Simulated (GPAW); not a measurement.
Runs of GPAW 26.7.0 on AlP. It takes space group F-43m (No. 216, cubic). Conventional cell: a = 5.451 Å, b = 5.451 Å, c = 5.451 Å, α = 90.00°, β = 90.00°, γ = 90.00°. Around P (site symmetry -43m) lie 4 Al at 2.36 Å. Around Al (site symmetry -43m) lie 4 P at 2.36 Å. 

| cell | target pressure | gap on the mesh (eV) | pressure (GPa) |
| --- | --- | --- | --- |
| relaxed to 10 GPa | 10 GPa | 1.25 | 10.0 |
| relaxed | - | 1.45 | 0.0 |
| relaxed to 5 GPa | 5 GPa | 1.35 | 5.1 |
| relaxed to 2 GPa | 2 GPa | (a) | 2.0 |
| relaxed to 20 GPa | 20 GPa | (b) | 19.9 |

Alike in all rows: task relaxation of cell and atoms; level PBEsol; potentials or basis PAW data sets generated in the run's folder for this functional, pw; no spin polarisation; k mesh 8 × 8 × 8; cutoff (eV) 600; smearing fermi-dirac 0.05 eV.

**Question.** Estimate the missing entries.

**Answer.** (a) 1.41; (b) 1.09.

Caveats: the real-space grid changes only in steps as the cell moves.

A k mesh can miss the band edges.

Timing: 5 timed runs behind this (PBEsol cell relaxation; inputs of 2 atoms) took 28 to 48 s of wall time each (median 36 s), on one thread of Intel Xeon at 2.7 GHz. The hosts were shared with other jobs.
